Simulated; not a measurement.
# CdAu: properties at the relaxed cell

One table from this session's results is given with a row withheld; the runs are named, their logs left out.

Computed with an electronic-structure code (DFT PBE, scalar-relativistic, plane waves, PAW, unless a step's input says otherwise).

1 further run of the same task is left out (set aside as unsound or not needed).

### Starting point

The structure is cubic, space group Pm-3m (No. 221). Conventional cell: a = 3.389 Å, b = 3.389 Å, c = 3.389 Å, α = 90.00°, β = 90.00°, γ = 90.00°. Around Cd (site symmetry m-3m) lie 8 Au at 2.93 Å. Au (site symmetry m-3m) is surrounded by 8 Cd at 2.93 Å.

As a file:

```
Cd Au
1.0
     3.38857    0.00000    0.00000
     0.00000    3.38857    0.00000
     0.00000    0.00000    3.38857
Cd Au
1 1
Direct
  0.50000 0.50000 0.50000
  0.00000 0.00000 0.00000
```

It is the result of an earlier relaxation at this level (volume 19.45 Å³/atom; gap on the mesh: none (metal)).

Set-up of the first run:

Input file input.yaml:

```yaml
crystal:
  lattice:
    - [3.388574333, 0.0, 0.0]
    - [0.0, 3.388574333, 0.0]
    - [0.0, 0.0, 3.388574333]
  atoms:
    - { symbol: Cd, position: [0.5, 0.5, 0.5] }
    - { symbol: Au, position: [0.0, 0.0, 0.0] }
basis:
  ecutwfc: 420
kpoints:
  mp_grid: { grid: [12, 12, 12] }
  band_path:
    path:
      - [[0.0, 0.0, 0.0], [0.0, 0.5, 0.0], [0.5, 0.5, 0.0], [0.0, 0.0, 0.0], [0.5, 0.5, 0.5], [0.0, 0.5, 0.0]]
      - [[0.5, 0.5, 0.5], [0.5, 0.5, 0.0]]
    npoints: 14
hamiltonian:
  xc: pbe
scf:
  occupations: { method: gaussian, width: 0.1 }
  n_extra_bands: 6
output:
  forces: true
  stress: true
  eigenvalues: true
  populations: true
  dos: { projected: true, de: 0.02, nscf_kmesh: { grid: [18, 18, 18] } }
  bader: true
  write_density: true
  write_potential: true
  elf: true
  volumetric_format: npy
```

Started as:

```
dft run input.yaml --threads 1 --pin off --max-ram 2560MiB --backend cpu --events-out ev --progress --plain --runs-dir out
```

Steps of the session up to this table: Bands, states and charges; The cell as listed, for comparison; The cell scaled to 0.97 of its volume; Volume × 1.03; Point at V/V0 = 0.94; Point at V/V0 = 1.06; The cell scaled to 0.91 of its volume; Volume × 1.10; Point at V/V0 = 0.88.

One of the session's tables, all rows but one given; the rest of the session is left out.

It belongs to the step «Equation of state». 

| volume (Å³/atom) | energy above the lowest point (meV/atom) | pressure (GPa) |
| --- | --- | --- |
| 17.120 | 105.6 | 16.85 |
| 17.704 | 54.8 | 11.27 |
| 18.287 | 22.5 | 6.70 |
| 18.871 | ? | ? |
| 19.455 | 0.0 | -0.05 |
| 20.038 | 4.8 | -2.52 |
| 20.622 | 17.8 | -4.54 |
| 21.400 | 45.2 | -6.65 |

Q: Estimate the row for volume (Å³/atom) = 18.871 from the others.

Worked estimate for «energy above the lowest point (meV/atom)». A straight line through the neighbours (18.287, 22.5) and (19.455, 0.0) gives 22.5 + (0.0 − 22.5) × (18.871 − 18.287) / (19.455 − 18.287) = 11.2; a parabola fitted to 4 rows on both sides gives 5.1.

The run gave: energy above the lowest point (meV/atom): 5.1; pressure (GPa): 2.98. In «energy above the lowest point (meV/atom)» the line misses by +6.1 and the parabola by 0.0.

Wall time of the runs with 2 atoms in the input, where recorded: PBE single point (9 runs), 3.4 to 20 s each; PBE cell relaxation, 26 s. They ran on one thread of Intel Xeon Platinum 8488C (Sapphire Rapids), where recorded. Each time covers all that its run computed. Some hosts were shared, so the times are rough. The program was a development build.
